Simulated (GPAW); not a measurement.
# GaAs (P6_3mc) in GPAW: notebook

One crystal, GaAs, is run at these levels: revPBE+D4, BLYP+D3(BJ); tasks: relaxation of cell and atoms.

Everything below comes from runs of GPAW 26.7.0. Logs are shortened: lines on timing, memory, paths and dates and some standing lists are left out, and cuts for length are marked. The log counts tension as positive stress, the text compression.

## Step 1: Starting point

The structure is hexagonal, space group P6_3mc (No. 186). Conventional cell: a = 3.994 Å, b = 3.994 Å, c = 6.586 Å, α = 90.00°, β = 90.00°, γ = 120.00°. Around As (site symmetry 3m) lie 4 Ga at 2.45 to 2.46 Å. Ga (site symmetry 3m) is surrounded by 4 As at 2.45 to 2.46 Å.

Measurements of this composition are mostly on another form, of space group No. 216.

## Step 2: Relaxation of cell and atoms, revPBE+D4

Input file run.py:

```python
from ase.calculators.mixing import SumCalculator
from ase.filters import FrechetCellFilter
from ase.io import read, write
from ase.optimize import BFGS
from dftd4.ase import DFTD4
from gpaw import GPAW, PW

atoms = read('POSCAR')

calc = GPAW(mode=PW(600),
            xc='revPBE',
            kpts={'size': (8, 8, 4), 'gamma': True},
            occupations={'name': 'fermi-dirac', 'width': 0.05},
            nbands=18,
            convergence={'density': 1e-05, 'forces': 0.0001},
            maxiter=150,
            txt='gpaw.txt')
atoms.calc = SumCalculator([calc, DFTD4(method='revpbe')])
opt = BFGS(FrechetCellFilter(atoms), trajectory='relax.traj', logfile='-')
done = opt.run(fmax=0.01, steps=60)
calc.write('gs.gpw')
write('result.traj', atoms)
print('Converged:', done)
print('Cell:', atoms.cell.cellpar().round(4))
print('Volume:', round(atoms.get_volume(), 4))
print(atoms.get_scaled_positions().round(5))
```

Input file POSCAR:

```
GaAs
1.0
    3.9935904432      0.0000000000      0.0000000000
   -1.9967952216      3.4585507761      0.0000000000
    0.0000000000      0.0000000000      6.5861091900
As Ga
2 2
Direct
    0.6666666667      0.3333333333      0.8740159000
    0.3333333333      0.6666666667      0.3740159000
    0.6666666667      0.3333333333      0.4999841000
    0.3333333333      0.6666666667      0.9999841000
```

Potentials or basis: the program's PAW data sets (release 1.2.1) made for this functional, pw.

The run is started by

```
OMP_NUM_THREADS=1 python run.py
```

gpaw.txt:

```text
__  _  _
 | _ |_)|_||  |
 |__||  | ||/\| - 26.7.0

Input parameters:
  mode=PW(ecut=600.0),
  convergence={'density': 1e-05, 'forces': 0.0001},
  kpts=MonkhorstPack(size=(8, 8, 4), gamma=True),
  maxiter=150,
  nbands=18,
  occupations=Occupations(name='fermi-dirac', width=0.05),
  xc=XC(name='revPBE')

Diagonalizing LCAO Hamiltonian
Converting LCAO to pw mode

        Ga
            As

            Ga
        As

Atoms  # Å, Bohr magnetons
|   | symbol |         x |        y |        z |    initial magnetic moments |
|---|--------|-----------|----------|----------|-----------------------------|
| 0 |     As |  1.996795 | 1.152850 | 5.756364 | ( 0.0000,  0.0000,  0.0000) |
| 1 |     As | -0.000000 | 2.305701 | 2.463310 | ( 0.0000,  0.0000,  0.0000) |
| 2 |     Ga |  1.996795 | 1.152850 | 3.292950 | ( 0.0000,  0.0000,  0.0000) |
| 3 |     Ga | -0.000000 | 2.305701 | 6.586004 | ( 0.0000,  0.0000,  0.0000) |

Unit cell  # Å
| periodic |         x |        y |        z |  lengths |     angles |
|----------|-----------|----------|----------|----------|------------|
|      yes |  3.993590 | 0.000000 | 0.000000 | 3.993590 |  90.000000 |
|      yes | -1.996795 | 3.458551 | 0.000000 | 3.993590 |  90.000000 |
|      yes |  0.000000 | 0.000000 | 6.586109 | 6.586109 | 120.000000 |

Number of symmetries: 6
Symmetry operations  # r_c * U_cc + t_c -> r_c
|   | kind |            matrix            |
|---|------|------------------------------|
| 0 |  σ   |  1, 1, 0,  0,-1, 0,  0, 0, 1 |
| 1 |  E   |  1, 0, 0,  0, 1, 0,  0, 0, 1 |
| 2 |  C3  |  0, 1, 0, -1,-1, 0,  0, 0, 1 |
| 3 |  σ   |  0,-1, 0, -1, 0, 0,  0, 0, 1 |
| 4 |  σ   | -1, 0, 0,  1, 1, 0,  0, 0, 1 |
| 5 |  C3  | -1,-1, 0,  1, 0, 0,  0, 0, 1 |

BZ-sampling:
  Number of BZ points: 256
  Number of IBZ points: 35

  Monkhorst-Pack size: [8, 8, 4]
  Monkhorst-Pack shift: [0.0625, 0.0625, 0.125]

K-points  # in reciprocal-cell coordinates
|     |                                coordinates |     weight |
|-----|--------------------------------------------|------------|
|   0 | (  0.00000000,   0.00000000,   0.00000000) | 0.00390625 |
|   1 | (  0.00000000,   0.00000000,   0.25000000) | 0.00781250 |
|   2 | (  0.00000000,   0.00000000,   0.50000000) | 0.00390625 |
|   3 | (  0.12500000,   0.00000000,  -0.25000000) | 0.02343750 |
|   4 | (  0.12500000,   0.00000000,   0.00000000) | 0.02343750 |
|   5 | (  0.12500000,   0.00000000,   0.25000000) | 0.02343750 |
|   6 | (  0.12500000,   0.00000000,   0.50000000) | 0.02343750 |
|   7 | (  0.25000000,  -0.12500000,   0.00000000) | 0.02343750 |
|   8 | (  0.25000000,  -0.12500000,   0.25000000) | 0.04687500 |
|   9 | (  0.25000000,  -0.12500000,   0.50000000) | 0.02343750 |
| ... |                                            |            |
|  34 | (  0.50000000,   0.50000000,   0.50000000) | 0.01171875 |

Plane wave coefficients: 3062
Cutoff: 600.0 eV

Spin-components: 1 (collinear spins)
Bands:           18
Projectors:      20
Spin-degeneracy: 2
Datatype:        complex128
[... 133 lines left out ...]
Fermi level: 5.359
Eigenvalues  # (at kpt = [0.000, 0.000, 0.000])
| band index |      eig [eV] | occ [0-2] |
|------------|---------------|-----------|
|          0 |        -7.701 |     2.000 |
|          1 |        -6.100 |     2.000 |
|          2 |        -1.620 |     2.000 |
|          3 |         3.787 |     2.000 |
|          4 |         3.787 |     2.000 |
|          5 |         4.846 |     2.000 |
[... 8 lines left out ...]
|         14 |        10.467 |     0.000 |
|         15 |        12.531 |     0.000 |
|        ... |               |           |
|         17 |        13.069 |     0.000 |

Gap: 0.624 eV
Transition (v -> c):
  (s=0, k=0, n=7, [0.00, 0.00, 0.00]) -> (s=0, k=0, n=8, [0.00, 0.00, 0.00])
No difference between direct/indirect transitions

Stress tensor  # eV/Ang^3
|         x |         y |         z |
|-----------|-----------|-----------|
| -0.032721 | -0.000000 | -0.000000 |
|  0.000000 | -0.032721 |  0.000000 |
| -0.000000 |  0.000000 | -0.031543 |

Forces  # eV/Ang
|        x |       y |        z |
|----------|---------|----------|
| -0.00000 | 0.00000 | -0.02301 |  # As   0
|  0.00000 | 0.00000 | -0.02306 |  # As   1
| -0.00000 | 0.00000 |  0.02303 |  # Ga   2
|  0.00000 | 0.00000 |  0.02303 |  # Ga   3

Interpolating wave functions to new cell

        Ga
            As

            Ga
        As

Atoms  # Å, Bohr magnetons
|   | symbol |         x |        y |        z |    initial magnetic moments |
|---|--------|-----------|----------|----------|-----------------------------|
| 0 |     As |  1.996793 | 1.152849 | 5.755657 | ( 0.0000,  0.0000,  0.0000) |
| 1 |     As | -0.000000 | 2.305697 | 2.462732 | ( 0.0000,  0.0000,  0.0000) |
| 2 |     Ga |  1.996793 | 1.152849 | 3.293299 | ( 0.0000,  0.0000,  0.0000) |
| 3 |     Ga | -0.000000 | 2.305697 | 6.586224 | ( 0.0000,  0.0000,  0.0000) |

Unit cell  # Å
| periodic |         x |         y |         z |  lengths |     angles |
|----------|-----------|-----------|-----------|----------|------------|
|      yes |  3.993585 | -0.000000 |  0.000000 | 3.993585 |  90.000000 |
|      yes | -1.996793 |  3.458546 | -0.000000 | 3.993585 |  90.000000 |
|      yes |  0.000000 | -0.000000 |  6.585849 | 6.585849 | 120.000000 |

Number of symmetries: 6
Symmetry operations  # r_c * U_cc + t_c -> r_c
|   | kind |            matrix            |
|---|------|------------------------------|
| 0 |  σ   |  1, 1, 0,  0,-1, 0,  0, 0, 1 |
| 1 |  E   |  1, 0, 0,  0, 1, 0,  0, 0, 1 |
| 2 |  C3  |  0, 1, 0, -1,-1, 0,  0, 0, 1 |
| 3 |  σ   |  0,-1, 0, -1, 0, 0,  0, 0, 1 |
| 4 |  σ   | -1, 0, 0,  1, 1, 0,  0, 0, 1 |
| 5 |  C3  | -1,-1, 0,  1, 0, 0,  0, 0, 1 |

BZ-sampling:
  Number of BZ points: 256
  Number of IBZ points: 35

  Monkhorst-Pack size: [8, 8, 4]
  Monkhorst-Pack shift: [0.0625, 0.0625, 0.125]

K-points  # in reciprocal-cell coordinates
|     |                                coordinates |     weight |
|-----|--------------------------------------------|------------|
|   0 | (  0.00000000,   0.00000000,   0.00000000) | 0.00390625 |
|   1 | (  0.00000000,   0.00000000,   0.25000000) | 0.00781250 |
|   2 | (  0.00000000,   0.00000000,   0.50000000) | 0.00390625 |
|   3 | (  0.12500000,   0.00000000,  -0.25000000) | 0.02343750 |
|   4 | (  0.12500000,   0.00000000,   0.00000000) | 0.02343750 |
|   5 | (  0.12500000,   0.00000000,   0.25000000) | 0.02343750 |
|   6 | (  0.12500000,   0.00000000,   0.50000000) | 0.02343750 |
|   7 | (  0.25000000,  -0.12500000,   0.00000000) | 0.02343750 |
|   8 | (  0.25000000,  -0.12500000,   0.25000000) | 0.04687500 |
|   9 | (  0.25000000,  -0.12500000,   0.50000000) | 0.02343750 |
| ... |                                            |            |
|  34 | (  0.50000000,   0.50000000,   0.50000000) | 0.01171875 |

Plane wave coefficients: 3062
Cutoff: 600.0 eV

Spin-components: 1 (collinear spins)
Bands:           18
Projectors:      20
Spin-degeneracy: 2
Datatype:        complex128
[... 129 lines left out ...]
Fermi level: 5.360
Eigenvalues  # (at kpt = [0.000, 0.000, 0.000])
| band index |      eig [eV] | occ [0-2] |
|------------|---------------|-----------|
|          0 |        -7.701 |     2.000 |
|          1 |        -6.098 |     2.000 |
|          2 |        -1.623 |     2.000 |
|          3 |         3.787 |     2.000 |
|          4 |         3.787 |     2.000 |
|          5 |         4.844 |     2.000 |
[... 8 lines left out ...]
|         14 |        10.468 |     0.000 |
|         15 |        12.531 |     0.000 |
|        ... |               |           |
|         17 |        13.068 |     0.000 |

Gap: 0.623 eV
Transition (v -> c):
  (s=0, k=0, n=7, [0.00, 0.00, 0.00]) -> (s=0, k=0, n=8, [0.00, 0.00, 0.00])
No difference between direct/indirect transitions

Stress tensor  # eV/Ang^3
|         x |         y |         z |
|-----------|-----------|-----------|
| -0.032615 | -0.000000 | -0.000000 |
| -0.000000 | -0.032615 |  0.000000 |
| -0.000000 |  0.000000 | -0.031796 |

Forces  # eV/Ang
|        x |        y |        z |
|----------|----------|----------|
|  0.00000 |  0.00000 | -0.01304 |  # As   0
| -0.00000 | -0.00000 | -0.01301 |  # As   1
|  0.00000 |  0.00000 |  0.01304 |  # Ga   2
|  0.00000 |  0.00000 |  0.01303 |  # Ga   3

Interpolating wave functions to new cell

        Ga
            As

            Ga
        As

Atoms  # Å, Bohr magnetons
|   | symbol |         x |        y |        z |    initial magnetic moments |
|---|--------|-----------|----------|----------|-----------------------------|
| 0 |     As |  1.996726 | 1.152810 | 5.754146 | ( 0.0000,  0.0000,  0.0000) |
| 1 |     As | -0.000000 | 2.305620 | 2.461437 | ( 0.0000,  0.0000,  0.0000) |
| 2 |     Ga |  1.996726 | 1.152810 | 3.294221 | ( 0.0000,  0.0000,  0.0000) |
| 3 |     Ga | -0.000000 | 2.305620 | 6.586931 | ( 0.0000,  0.0000,  0.0000) |

Unit cell  # Å
| periodic |         x |         y |         z |  lengths |     angles |
|----------|-----------|-----------|-----------|----------|------------|
|      yes |  3.993451 | -0.000000 |  0.000000 | 3.993451 |  90.000000 |
|      yes | -1.996726 |  3.458430 | -0.000000 | 3.993451 |  90.000000 |
|      yes |  0.000000 | -0.000000 |  6.585420 | 6.585420 | 120.000000 |

Number of symmetries: 6
Symmetry operations  # r_c * U_cc + t_c -> r_c
|   | kind |            matrix            |
|---|------|------------------------------|
| 0 |  σ   |  1, 1, 0,  0,-1, 0,  0, 0, 1 |
| 1 |  E   |  1, 0, 0,  0, 1, 0,  0, 0, 1 |
| 2 |  C3  |  0, 1, 0, -1,-1, 0,  0, 0, 1 |
| 3 |  σ   |  0,-1, 0, -1, 0, 0,  0, 0, 1 |
| 4 |  σ   | -1, 0, 0,  1, 1, 0,  0, 0, 1 |
| 5 |  C3  | -1,-1, 0,  1, 0, 0,  0, 0, 1 |

BZ-sampling:
  Number of BZ points: 256
  Number of IBZ points: 35

  Monkhorst-Pack size: [8, 8, 4]
  Monkhorst-Pack shift: [0.0625, 0.0625, 0.125]

K-points  # in reciprocal-cell coordinates
|     |                                coordinates |     weight |
|-----|--------------------------------------------|------------|
|   0 | (  0.00000000,   0.00000000,   0.00000000) | 0.00390625 |
|   1 | (  0.00000000,   0.00000000,   0.25000000) | 0.00781250 |
|   2 | (  0.00000000,   0.00000000,   0.50000000) | 0.00390625 |
|   3 | (  0.12500000,   0.00000000,  -0.25000000) | 0.02343750 |
|   4 | (  0.12500000,   0.00000000,   0.00000000) | 0.02343750 |
|   5 | (  0.12500000,   0.00000000,   0.25000000) | 0.02343750 |
|   6 | (  0.12500000,   0.00000000,   0.50000000) | 0.02343750 |
|   7 | (  0.25000000,  -0.12500000,   0.00000000) | 0.02343750 |
|   8 | (  0.25000000,  -0.12500000,   0.25000000) | 0.04687500 |
|   9 | (  0.25000000,  -0.12500000,   0.50000000) | 0.02343750 |
| ... |                                            |            |
|  34 | (  0.50000000,   0.50000000,   0.50000000) | 0.01171875 |

Plane wave coefficients: 3062
Cutoff: 600.0 eV

Spin-components: 1 (collinear spins)
Bands:           18
Projectors:      20
Spin-degeneracy: 2
Datatype:        complex128
[... 130 lines left out ...]
Fermi level: 5.364
Eigenvalues  # (at kpt = [0.000, 0.000, 0.000])
| band index |      eig [eV] | occ [0-2] |
|------------|---------------|-----------|
|          0 |        -7.700 |     2.000 |
|          1 |        -6.095 |     2.000 |
|          2 |        -1.631 |     2.000 |
|          3 |         3.790 |     2.000 |
|          4 |         3.790 |     2.000 |
|          5 |         4.837 |     2.000 |
[... 8 lines left out ...]
|         14 |        10.473 |     0.000 |
|         15 |        12.531 |     0.000 |
|        ... |               |           |
|         17 |        13.066 |     0.000 |

Gap: 0.619 eV
Transition (v -> c):
  (s=0, k=0, n=7, [0.00, 0.00, 0.00]) -> (s=0, k=0, n=8, [0.00, 0.00, 0.00])
No difference between direct/indirect transitions

Stress tensor  # eV/Ang^3
|         x |         y |         z |
|-----------|-----------|-----------|
| -0.032404 | -0.000000 |  0.000000 |
| -0.000000 | -0.032404 |  0.000000 |
|  0.000000 |  0.000000 | -0.032374 |

Forces  # eV/Ang
|        x |        y |        z |
|----------|----------|----------|
| -0.00000 |  0.00000 |  0.01020 |  # As   0
|  0.00000 | -0.00000 |  0.01020 |  # As   1
| -0.00000 |  0.00000 | -0.01019 |  # Ga   2
| -0.00000 |  0.00000 | -0.01019 |  # Ga   3

# Writing to gs.gpw (mode='')
```

Wall time 79 s (1 thread of Intel Xeon Platinum 8375C at 2.90GHz (Ice Lake), shared host); peak memory 0.27 GiB.

Results:

| Property | Result |
| --- | --- |
| Free energy | -17.9817 eV |
| Relaxed volume | 22.74 Å³/atom |
| Relaxed cell | a = 3.993 Å, b = 3.993 Å, c = 6.585 Å, α = 90.00°, β = 90.00°, γ = 120.00° |
| Space group after relaxing (to 0.05 Å) | P6_3mc (No. 186) |
| Energy gained by relaxing | 0.0 meV/atom |
| Ionic steps | 3 |
| Pressure after relaxing | 0.0 GPa |
| Band gap on the k mesh | 0.62 eV, direct |
| Dispersion energy per atom | -0.685 eV |

Stress tensor (GPa, compression positive):
```
-0.06  0.00  0.00
 0.00 -0.06  0.00
 0.00  0.00  0.05
```

The path:
```
step  energy change (eV)  largest force (eV/Å)  pressure (GPa)  volume (Å³)
   1              0.0000                0.0336           -0.03        90.97
   2             -0.0001                0.0236           -0.03        90.96
   3             -0.0001                0.0004           -0.02        90.95
```

Final structure:
```
As Ga
1.0
     3.99345    0.00000    0.00000
    -1.99673    3.45843    0.00000
     0.00000    0.00000    6.58542
As Ga
2 2
Direct
  0.66667 0.33333 0.87377
  0.33333 0.66667 0.37377
  0.66667 0.33333 0.50023
  0.33333 0.66667 0.00023
```

Caveat: the real-space grid changes only in steps as the cell moves. A hybrid or GW would open this gap; revPBE tends to underestimate it.

## Step 3: Relaxation of cell and atoms, BLYP+D3(BJ)

Input file run.py:

```python
from ase.calculators.mixing import SumCalculator
from ase.filters import FrechetCellFilter
from ase.io import read, write
from ase.optimize import LBFGS
from dftd3.ase import DFTD3
from gpaw import GPAW, PW, setup_paths

setup_paths.insert(0, '.')

atoms = read('GaAs.xyz')

calc = GPAW(mode=PW(600),
            xc='BLYP',
            kpts={'size': (8, 8, 4), 'gamma': True},
            occupations={'name': 'fermi-dirac', 'width': 0.05},
            nbands=18,
            convergence={'density': 1e-05, 'forces': 0.0001},
            eigensolver='davidson',
            maxiter=150,
            txt='gpaw.txt')
atoms.calc = SumCalculator([calc, DFTD3(method='blyp', damping='d3bj')])
opt = LBFGS(FrechetCellFilter(atoms), trajectory='relax.traj', logfile='-')
done = opt.run(fmax=0.02, steps=40)
calc.write('gs.gpw')
write('result.traj', atoms)
print('Converged:', done)
print('Cell:', atoms.cell.cellpar().round(4))
print('Volume:', round(atoms.get_volume(), 4))
print(atoms.get_scaled_positions().round(5))
```

Input file GaAs.xyz:

```xyz
4
Lattice="3.9935904432 0.0000000000 0.0000000000 -1.9967952216 3.4585507761 0.0000000000 0.0000000000 0.0000000000 6.5861091900" Properties=species:S:1:pos:R:3 pbc="T T T"
As     1.9967952218      1.1528502586      5.7563641512
As    -0.0000000002      2.3057005175      2.4633095562
Ga     1.9967952218      1.1528502586      3.2929498759
Ga    -0.0000000002      2.3057005175      6.5860044709
```

Potentials or basis: PAW data sets generated in the run's folder for this functional, pw.

The run is started by

```
gpaw-setup -f BLYP As Ga
OMP_NUM_THREADS=1 python run.py
```

Wall time 1.9 min (1 thread of Intel Xeon Platinum 8375C at 2.90GHz (Ice Lake), shared host); peak memory 0.28 GiB.

The run converged. Its results:

* Free energy: -16.6326 eV
* Relaxed volume: 23.21 Å³/atom
* Relaxed cell: a = 4.019 Å, b = 4.019 Å, c = 6.637 Å, α = 90.00°, β = 90.00°, γ = 120.00°
* Space group after relaxing (to 0.05 Å): P6_3mc (No. 186)
* Energy gained by relaxing: 2.0 meV/atom
* Ionic steps: 5
* Pressure after relaxing: 0.0 GPa
* Largest force after relaxing: 0.003 eV/Å
* Band gap on the k mesh: 0.21 eV, direct
* Dispersion energy per atom: -0.722 eV

Forces in eV/Å, atoms in the order of the input:
```
As   0.000  0.000  0.003
As   0.000  0.000  0.003
Ga   0.000  0.000 -0.003
Ga   0.000  0.000 -0.003
```

Stress tensor (GPa, compression positive):
```
-0.06  0.00  0.00
 0.00 -0.06  0.00
 0.00  0.00  0.05
```

Step by step:
| step | energy change (eV) | largest force (eV/Å) | pressure (GPa) | volume (Å³) |
| --- | --- | --- | --- | --- |
| 1 | 0.0000 | 0.0396 | 1.39 | 90.97 |
| 2 | -0.0017 | 0.0282 | 1.23 | 91.16 |
| 3 | -0.0077 | 0.0382 | 0.10 | 92.64 |
| 4 | -0.0078 | 0.0288 | 0.04 | 92.74 |
| 5 | -0.0079 | 0.0034 | -0.02 | 92.82 |

Final structure:
```xyz
4
Lattice="4.0186 0.0000 0.0000 -2.0093 3.4802 0.0000 0.0000 0.0000 6.6371" Properties=species:S:1:pos:R:3 pbc="T T T"
As    2.0093    1.1601    5.7983
As    0.0000    2.3201    2.4798
Ga    2.0093    1.1601    3.3210
Ga    0.0000    2.3201    6.6395
```

Levels at points of the mesh, in eV from the valence-band top:
| k point | band 5 | band 6 | band 7 | band 8 | band 9 | band 10 | band 11 | band 12 |
| --- | --- | --- | --- | --- | --- | --- | --- | --- |
| (0.00, 0.00, 0.00) | -1.19 | -0.21 | 0.00 | 0.00 | 0.21 | 0.71 | 3.56 | 3.56 |
| (0.00, 0.00, 0.50) | -0.68 | -0.68 | -0.68 | -0.68 | 1.40 | 1.40 | 4.37 | 4.37 |
| (0.50, 0.50, 0.00) | -3.94 | -2.59 | -2.30 | -1.17 | 1.46 | 2.24 | 3.90 | 4.64 |
| (0.50, 0.50, 0.50) | -2.14 | -2.14 | -2.00 | -2.00 | 1.32 | 1.32 | 3.10 | 3.10 |

Caveat: the real-space grid changes only in steps as the cell moves.
